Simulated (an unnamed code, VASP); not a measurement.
## ZrH2 in VASP and in the unnamed code

```xyz
3
Lattice="0.0000 2.4032 2.4032 2.4032 0.0000 2.4032 2.4032 2.4032 0.0000" Properties=species:S:1:pos:R:3 pbc="T T T"
Zr    0.0000    0.0000    0.0000
H     1.2016    1.2016    1.2016
H     3.6047    3.6047    3.6047
```

Alike in both runs: functional PBE; k mesh 8 × 8 × 8; occupations gaussian, width 0.1 eV; no spin polarisation.

The unnamed code relaxed the structure, and its values are those at the end. VASP's run is a single point on that final structure, the one shown.

|  | VASP | unnamed code |
| --- | --- | --- |
| version | VASP 6.6.1 | unnamed code |
| potentials or method | VASP PAW PBE potentials, release 64 (Zr_sv, H) | scalar-relativistic, plane waves, PAW |
| plane-wave cutoff (eV) | 520 | 420 |
| valence electrons in the cell | 14 | 14 |

```tsv
	VASP	unnamed code	unnamed code less VASP
gap on the k mesh at the Fermi level (eV)	none	none	-
pressure (GPa)	0.1	0.1	+0.03
```

A gap of «none» marks a metal or a gap that the smearing closes. With one functional, cell and mesh, what is left measures potentials, basis and numerics.
